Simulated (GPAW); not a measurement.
# AlPt (Pm-3m) in GPAW: notebook, part 2 of 3

GPAW 26.7.0. The steps go on from the part before.

## Step 3: Optical spectrum, GLLB-SC

Contents of run.py:

```python
from ase.dft.bandgap import bandgap
from ase.io import read, write
from gpaw import GPAW, PW
from gpaw.response.df import DielectricFunction

atoms = read('AlPt.cif')

calc = GPAW(mode=PW(500),
            xc='GLLBSC',
            kpts={'size': (7, 7, 7), 'gamma': True},
            occupations={'name': 'fermi-dirac', 'width': 0.05},
            nbands=20,
            convergence={'density': 1e-06},
            maxiter=150,
            txt='gpaw.txt')
atoms.calc = calc
energy = atoms.get_potential_energy()
calc.write('gs.gpw')
write('result.traj', atoms)
print('Fermi level:', round(calc.get_fermi_level(), 4), 'eV')
print(f'Gap: {bandgap(calc)[0]:.4f} eV, direct: {bandgap(calc, direct=True)[0]:.4f} eV')

dense = calc.fixed_density(kpts={'size': (22, 22, 22), 'gamma': True},
                           nbands=48, convergence={'bands': 42, 'eigenstates': 1e-7},
                           update_fermi_level=True, txt='dense.txt')
dense.write('dense.gpw', mode='all')

df = DielectricFunction('dense.gpw', frequencies={'type': 'nonlinear', 'domega0': 0.05, 'omega2': 10},
                        eta=0.1, ecut=50, nbands=42, rate='eta', txt='df.txt')
for direction in ['x']:
    df.get_dielectric_function(xc='RPA', direction=direction, filename=f'df_{direction}.csv')
```

Contents of AlPt.cif:

```cif
data_AlPt
_cell_length_a 3.09154600
_cell_length_b 3.09154600
_cell_length_c 3.09154600
_cell_angle_alpha 90.00000000
_cell_angle_beta 90.00000000
_cell_angle_gamma 90.00000000
_space_group_name_H-M_alt 'P1'
_space_group_name_Hall 'P 1'
_space_group_IT_number 1
loop_
_space_group_symop_operation_xyz
'x,y,z'
loop_
_atom_site_label
_atom_site_type_symbol
_atom_site_symmetry_multiplicity
_atom_site_Wyckoff_symbol
_atom_site_fract_x
_atom_site_fract_y
_atom_site_fract_z
_atom_site_occupancy
Pt1 Pt 1 a 0.5000000000 0.5000000000 0.5000000000 1
Al1 Al 1 a 0.0000000000 0.0000000000 0.0000000000 1
```

Potentials or basis: the program's PAW data sets (release 1.2.1) made for this functional, pw.

On the command line:

```bash
$ OMP_NUM_THREADS=1 python run.py
```

gpaw.txt:

```text
___ ___ ___ _ _ _
 |   |   |_  | | | |
 | | | | | . | | | |
 |__ |  _|___|_____|  26.7.0
 |___|_|

Input parameters:
  convergence: {density: 1e-06}
  kpts: {gamma: True,
         size: (7, 7, 7)}
  maxiter: 150
  mode: {ecut: 500.0,
         name: pw}
  nbands: 20
  occupations: {name: fermi-dirac,
                width: 0.05}
  xc: GLLBSC

System changes: positions, numbers, cell, pbc, initial_charges, initial_magmoms

Initialize ...

species:
  Pt:
    name:    Platinum
    Z:       78.0
    valence: 16
    core:    62
    charge:  0.0  # [|e|]
    compensation charges:
      type: gauss
      rc: 0.41  # [Å]
      lmax: 2
    cutoffs:
      filter: 2.26  # [Å]
      core: 2.26  # [Å]
    projectors
    | kind |    occ | energy [eV] | rcut [Å] |
    |------|--------|-------------|----------|
    |   6s |  1.000 |      -8.677 |    1.307 |
    |   5p |  6.000 |     -58.996 |    1.371 |
    |   6p |  0.000 |      -2.754 |    1.371 |
    |   5d |  9.000 |      -9.406 |    1.307 |
    |    s |        |      18.535 |    1.307 |
    |    d |        |      17.806 |    1.307 |

    Using partial waves for Pt as LCAO basis

  Al:
    name:    Aluminium
    Z:       13.0
    valence: 3
    core:    10
    charge:  0.0  # [|e|]
    compensation charges:
      type: gauss
      rc: 0.34  # [Å]
      lmax: 2
    cutoffs:
      filter: 1.91  # [Å]
      core: 2.36  # [Å]
    projectors
    | kind |    occ | energy [eV] | rcut [Å] |
    |------|--------|-------------|----------|
    |   3s |  2.000 |      -7.950 |    1.085 |
    |   3p |  1.000 |      -3.225 |    1.085 |
    |    s |        |      19.261 |    1.085 |
    |    p |        |      23.986 |    1.085 |
    |    d |        |       0.000 |    1.085 |

    Using partial waves for Al as LCAO basis

Reference energy: -506828.121260  # eV

Spin-paired calculation

Convergence criteria:
 Maximum [total energy] change in last 3 cyles: 0.0005 eV / valence electron
 Maximum integral of absolute [dens]ity change: 1e-06 electrons / valence electron
 Maximum integral of absolute [eigenst]ate change: 4e-08 eV^2 / valence electron
 Maximum number of scf [iter]ations: 150
 (Square brackets indicate name in SCF output, whereas a 'c' in
 the SCF output indicates the quantity has converged.)

Symmetries present (total): 48

  ( 1  0  0)  ( 1  0  0)  ( 1  0  0)  ( 1  0  0)  ( 1  0  0)  ( 1  0  0)
  ( 0  1  0)  ( 0  1  0)  ( 0  0  1)  ( 0  0  1)  ( 0  0 -1)  ( 0  0 -1)
  ( 0  0  1)  ( 0  0 -1)  ( 0  1  0)  ( 0 -1  0)  ( 0  1  0)  ( 0 -1  0)

  ( 1  0  0)  ( 1  0  0)  ( 0  1  0)  ( 0  1  0)  ( 0  1  0)  ( 0  1  0)
  ( 0 -1  0)  ( 0 -1  0)  ( 1  0  0)  ( 1  0  0)  ( 0  0  1)  ( 0  0  1)
  ( 0  0  1)  ( 0  0 -1)  ( 0  0  1)  ( 0  0 -1)  ( 1  0  0)  (-1  0  0)

  ( 0  1  0)  ( 0  1  0)  ( 0  1  0)  ( 0  1  0)  ( 0  0  1)  ( 0  0  1)
  ( 0  0 -1)  ( 0  0 -1)  (-1  0  0)  (-1  0  0)  ( 1  0  0)  ( 1  0  0)
  ( 1  0  0)  (-1  0  0)  ( 0  0  1)  ( 0  0 -1)  ( 0  1  0)  ( 0 -1  0)

  ( 0  0  1)  ( 0  0  1)  ( 0  0  1)  ( 0  0  1)  ( 0  0  1)  ( 0  0  1)
  ( 0  1  0)  ( 0  1  0)  ( 0 -1  0)  ( 0 -1  0)  (-1  0  0)  (-1  0  0)
  ( 1  0  0)  (-1  0  0)  ( 1  0  0)  (-1  0  0)  ( 0  1  0)  ( 0 -1  0)

  ( 0  0 -1)  ( 0  0 -1)  ( 0  0 -1)  ( 0  0 -1)  ( 0  0 -1)  ( 0  0 -1)
  ( 1  0  0)  ( 1  0  0)  ( 0  1  0)  ( 0  1  0)  ( 0 -1  0)  ( 0 -1  0)
  ( 0  1  0)  ( 0 -1  0)  ( 1  0  0)  (-1  0  0)  ( 1  0  0)  (-1  0  0)

  ( 0  0 -1)  ( 0  0 -1)  ( 0 -1  0)  ( 0 -1  0)  ( 0 -1  0)  ( 0 -1  0)
  (-1  0  0)  (-1  0  0)  ( 1  0  0)  ( 1  0  0)  ( 0  0  1)  ( 0  0  1)
  ( 0  1  0)  ( 0 -1  0)  ( 0  0  1)  ( 0  0 -1)  ( 1  0  0)  (-1  0  0)

  ( 0 -1  0)  ( 0 -1  0)  ( 0 -1  0)  ( 0 -1  0)  (-1  0  0)  (-1  0  0)
  ( 0  0 -1)  ( 0  0 -1)  (-1  0  0)  (-1  0  0)  ( 0  1  0)  ( 0  1  0)
  ( 1  0  0)  (-1  0  0)  ( 0  0  1)  ( 0  0 -1)  ( 0  0  1)  ( 0  0 -1)

  (-1  0  0)  (-1  0  0)  (-1  0  0)  (-1  0  0)  (-1  0  0)  (-1  0  0)
  ( 0  0  1)  ( 0  0  1)  ( 0  0 -1)  ( 0  0 -1)  ( 0 -1  0)  ( 0 -1  0)
  ( 0  1  0)  ( 0 -1  0)  ( 0  1  0)  ( 0 -1  0)  ( 0  0  1)  ( 0  0 -1)

343 k-points: 7 x 7 x 7 Monkhorst-Pack grid
20 k-points in the irreducible part of the Brillouin zone
       k-points in crystal coordinates                weights
   0:     0.00000000    0.00000000    0.00000000          1/343
   1:     0.14285714    0.00000000    0.00000000          6/343
   2:     0.14285714    0.14285714    0.00000000         12/343
   3:     0.14285714    0.14285714    0.14285714          8/343
   4:     0.28571429    0.00000000    0.00000000          6/343
   5:     0.28571429    0.14285714    0.00000000         24/343
   6:     0.28571429    0.14285714    0.14285714         24/343
   7:     0.28571429    0.28571429    0.00000000         12/343
   8:     0.28571429    0.28571429    0.14285714         24/343
   9:     0.28571429    0.28571429    0.28571429          8/343
          ...
  19:     0.42857143    0.42857143    0.42857143          8/343

Wave functions: Plane wave expansion
  Cutoff energy: 500.000 eV
  Number of coefficients (min, max): 738, 764
  Pulay-stress correction: 0.000000 eV/Ang^3 (de/decut=0.000000)
  Using FFTW library
  ScaLapack parameters: grid=1x1, blocksize=None
  Wavefunction extrapolation:
    Improved wavefunction reuse through dual PAW basis

Occupation numbers: Fermi-Dirac:
  width: 0.0500  # eV

Eigensolver
   Davidson(niter=2)

Densities:
  Coarse grid: 16*16*16 grid
  Fine grid: 32*32*32 grid
  Total Charge: 0.000000

Density mixing:
  Method: separate
  Backend: msr1
  Linear mixing parameter: 0.05
  old densities: 10
  Width of damping distribution: 1.1
  Damping of long wavelength oscillations: 20

Hamiltonian:
  XC and Coulomb potentials evaluated on a 32*32*32 grid
  Using the GLLBSC Exchange-Correlation functional
  External potential:
    NoExternalPotential

XC parameters: GLLBSC functional being used consists of
  -----------------------------------------------------------------------
  | Weight | Module     | Description                                   |
  -----------------------------------------------------------------------
  |  1.000 | SCREENING  | GGA_X_PBE_SOL with 2 nearest neighbor stencil |
  |  1.000 | RESPONSE   | eps=0.0500 eV                                 |
  |  1.000 | XC         | GGA_C_PBE_SOL with 2 nearest neighbor stencil |
  -----------------------------------------------------------------------

Number of atoms: 2
Number of atomic orbitals: 16
Number of bands in calculation: 20
Number of valence electrons: 19
Bands to converge: occupied

... initialized

Initializing position-dependent things.

Density initialized from atomic densities
Creating initial wave functions:
  16 bands from LCAO basis set
  4 bands from random numbers

   .-------.
  /|       |
 * |       |
 | |  Pt   |
 | .-------.
 |/       /
 Al------*

Atomic positions and initial magnetic moments

Positions:
   0 Pt     1.545773    1.545773    1.545773    ( 0.0000,  0.0000,  0.0000)
   1 Al     0.000000    0.000000    0.000000    ( 0.0000,  0.0000,  0.0000)

Unit cell:
           periodic     x           y           z      points  spacing
  1. axis:    yes    3.091546    0.000000    0.000000    16     0.1932
  2. axis:    yes    0.000000    3.091546    0.000000    16     0.1932
  3. axis:    yes    0.000000    0.000000    3.091546    16     0.1932

  Lengths:   3.091546   3.091546   3.091546
  Angles:   90.000000  90.000000  90.000000

Effective grid spacing dv^(1/3) = 0.1932

iter:   1   -14.428771
iter:   2   -13.926021   -1.35  -1.28
iter:   3   -13.682978   -2.93  -1.42
iter:   4   -13.162062   -2.88  -1.53
iter:   5   -12.973398   -3.13  -1.92
iter:   6   -13.022401   -3.61  -2.41
iter:   7   -13.026637   -5.32  -2.43
iter:   8   -13.026471c  -4.82  -2.48
iter:   9   -13.022530c  -5.89  -2.69
iter:  10   -13.010821   -4.75  -2.76
iter:  11   -13.009338   -5.71  -3.52
iter:  12   -13.008984c  -7.16  -4.40
iter:  13   -13.009004c  -8.16c -4.65
iter:  14   -13.009056c  -9.17c -5.03
iter:  15   -13.009060c -11.07c -5.64
iter:  16   -13.009058c -12.17c -6.43c

Converged after 16 iterations.

Dipole moment: (0.000000, 0.000000, 0.000000) |e|*Ang

Energy contributions relative to reference atoms: (reference = -506828.121260)

Kinetic:        +46.096825
Potential:      -42.839709
External:        +0.000000
XC:             -15.651580
Entropy (-ST):   -0.003635
Local:           -0.612777
SIC:             +0.000000
--------------------------
Free energy:    -13.010876
Extrapolated:   -13.009058

GLLBSC response reference energy: 10.17931 eV (from Fermi level)

Showing only first 2 kpts
 Kpt  Band  Eigenvalues  Occupancy
  0     7      7.03409    2.00000
  0     8      7.03409    2.00000
  0     9     14.31826    0.00000
  0    10     14.31826    0.00000

  1     7      6.73215    2.00000
  1     8      7.06611    2.00000
  1     9     12.47323    0.00000
  1    10     14.94858    0.00000

Fermi level: 10.17932

No gap
No difference between direct/indirect transitions
Writing to gs.gpw (mode='')
```

It took 4.1 min on 1 thread of Arm Neoverse V1, shared host; peak memory 0.55 GiB.

What came out:

```
Band gap on the k mesh, Kohn-Sham part alone : none (metal or under the smearing width)
```

Dielectric function (mean over the directions given):
| energy (eV) | real part | imaginary part |
| --- | --- | --- |
| 0.67 | -131.89 | 71.92 |
| 1.54 | -16.92 | 9.02 |
| 2.54 | -8.34 | 15.16 |
| 3.56 | -3.39 | 5.77 |
| 4.44 | -1.58 | 4.89 |
| 5.38 | 0.31 | 3.81 |
| 6.39 | 0.14 | 4.52 |
| 7.38 | -0.37 | 4.27 |
| 8.25 | 0.10 | 4.17 |
| 9.27 | -1.06 | 4.00 |
| 10.26 | -1.17 | 3.20 |
| 11.31 | -1.29 | 2.49 |
| 12.19 | -1.08 | 2.19 |
| 13.24 | -1.10 | 1.55 |
| 14.22 | -0.79 | 1.10 |
| 15.26 | -0.56 | 0.97 |
| 16.21 | -0.47 | 0.87 |
| 17.36 | -0.29 | 0.56 |
| 18.58 | -0.05 | 0.50 |
| 19.87 | 0.12 | 0.41 |

Caveat: the intraband term hangs on this k mesh; a model potential gives levels but no total energy; the long-wavelength limit can be off by several per cent where d states take part; response on these states lacks terms of the Hamiltonian; independent-particle spectra lack excitons.

[end of part 2 of 3]
